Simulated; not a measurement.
## Ti2O under changes of volume

One of the cells (11.596 Å³/atom); the others are scaled copies at fixed shape and fractional positions:

```xyz
3
Lattice="2.9194 0.0000 0.0000 -1.4597 2.5283 0.0000 0.0000 0.0000 4.7130" Properties=species:S:1:pos:R:3 pbc="T T T"
Ti    0.0000    1.6855    3.3993
Ti    1.4597    0.8428    1.3137
O     0.0000    0.0000    0.0000
```

| Item | Value |
| --- | --- |
| Program | unnamed code |
| Functional | PBE |
| Potentials or basis | built-in PAW |
| Cutoff | 420 eV (not typed: the program's choice for these potentials) |
| k mesh | 10 × 10 × 6 |
| Occupations | fermi-dirac, width 0.05 eV |
| Spin | no spin polarisation |

```csv
volume (Å³/atom),energy over the lowest point (meV/atom),pressure (GPa),largest force (eV/Å)
10.900,?,?,?
11.132,73.11,22.1,1.131
11.364,45.05,16.7,1.121
11.596,24.38,11.9,1.108
11.828,10.41,7.5,1.092
12.059,2.46,3.5,1.074
12.291,0.00,-0.1,1.054
```

What does the run at 10.900 Å³/atom give?

Energy over the lowest point 109.28 meV/atom; pressure 28.0 GPa; largest force 1.136 eV/Å.

Worked out: A Birch-Murnaghan fit of order 3 (a polynomial in V^(-2/3)) to the other rows has its minimum at 12.29 Å³/atom with B0 = V·E''(V) = 182 GPa and B' = 4.2 at fixed shape and positions, which overstates the stiffness. It gives 109.33 meV/atom at 10.900 Å³/atom, against the run's 109.28, and -dE/dV = 28.0 GPa, against 28.0.

Energies are extrapolated to zero smearing.

Caveats: forces of over 1 eV/Å show positions far from the minimum, so gaps and moduli don't describe the material at rest.

Run times: 7 timed runs behind this (PBE single point; inputs of 3 atoms) needed 1.8 to 2.6 s of wall time each (median 2 s), on one thread of Intel Xeon at 2.3 GHz. Launch command: `dft run input.yaml --threads 1 --pin off --max-ram 3584MiB --backend cpu --events-out ev --progress --plain --runs-dir out`. The hosts were shared, so the times are rough. The program was a development build.
